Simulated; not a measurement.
## Co2Ru: course of a relaxation

The calculation used DFT PBEsol, scalar-relativistic, plane waves, PAW. Run with 420 eV cutoff, 10×10×10 k-mesh, Gaussian smearing of 0.10 eV, collinear spin.

What was changed in TiCo2: Ti → Ru on all its sites, cell and atoms relaxed.

Command:

```bash
dft run input.yaml --threads 2 --pin off --max-ram 5120MiB --backend cpu --events-out ev --progress --plain --runs-dir out
```

Input:

```yaml
crystal:
  lattice:
    - [0.0, 3.200750653, 3.200750653]
    - [3.200750653, 0.0, 3.200750653]
    - [3.200750653, 3.200750653, 0.0]
  atoms:
    - { symbol: Ru, position: [0.5, 0.5, 0.5] }
    - { symbol: Ru, position: [0.75, 0.75, 0.75] }
    - { symbol: Co, position: [0.125, 0.125, 0.125], spin: 0.27 }
    - { symbol: Co, position: [0.625, 0.125, 0.125], spin: 0.27 }
    - { symbol: Co, position: [0.125, 0.125, 0.625], spin: 0.27 }
    - { symbol: Co, position: [0.125, 0.625, 0.125], spin: 0.27 }
basis:
  ecutwfc: 420
kpoints:
  mp_grid: { grid: [10, 10, 10] }
hamiltonian:
  xc: pbesol
scf:
  occupations: { method: gaussian, width: 0.1 }
output:
  forces: true
  stress: true
  eigenvalues: true
  populations: true
  write_density: true
  write_potential: true
  elf: true
  volumetric_format: npy
magnetization:
  spin_polarized: true
relax:
  adjacent_minimum: "off"
  f_tol: 0.01
  max_steps: 60
  cell: { stress_tol: 0.1 }
```

F is the free energy. Steps run on the plane waves of an earlier cell, but the last one, and at times one on the way, on a freshly chosen basis, so a repeated geometry can differ a little in energy.

Steps:

| step | F − F(1) (eV) | largest force component (eV/Å) | V (Å³/atom) | P (GPa) |
| --- | --- | --- | --- | --- |
| 1 | 0.0000 | 0.000 | 10.930 | 4.69 |
| 2 | -0.0129 | 0.000 | 11.059 | 1.01 |
| 3 | -0.0134 | 0.000 | 11.094 | 0.03 |
| 4 | -0.0144 | 0.000 | 11.094 | 0.05 |

Relaxed structure:

```cif
data_structure
_symmetry_space_group_name_H-M 'P 1'
_symmetry_Int_Tables_number 1
_cell_length_a 4.5490
_cell_length_b 4.5490
_cell_length_c 4.5490
_cell_angle_alpha 60.000
_cell_angle_beta 60.000
_cell_angle_gamma 60.000
_cell_volume 66.57
loop_
_atom_site_label
_atom_site_type_symbol
_atom_site_fract_x
_atom_site_fract_y
_atom_site_fract_z
_atom_site_occupancy
Ru1 Ru 0.50000 0.50000 0.50000 1
Ru2 Ru 0.75000 0.75000 0.75000 1
Co1 Co 0.12500 0.12500 0.12500 1
Co2 Co 0.62500 0.12500 0.12500 1
Co3 Co 0.12500 0.12500 0.62500 1
Co4 Co 0.12500 0.62500 0.12500 1
```

The structure is cubic, space group Fd-3m (No. 227). The conventional cell has a = 6.433 Å, b = 6.433 Å, c = 6.433 Å, α = 90.00°, β = 90.00°, γ = 90.00°. Around Ru (site symmetry -43m) lie 12 Co at 2.67 Å and 4 Ru at 2.79 Å. Co (site symmetry -3m) is surrounded by 6 Co at 2.27 Å.

The run converged. The run took 71 s on 2 threads of Intel(R) Xeon(R) Platinum 8259CL CPU @ 2.50GHz (Skylake/Cascade Lake) (shared host), peak memory 0.66 GiB.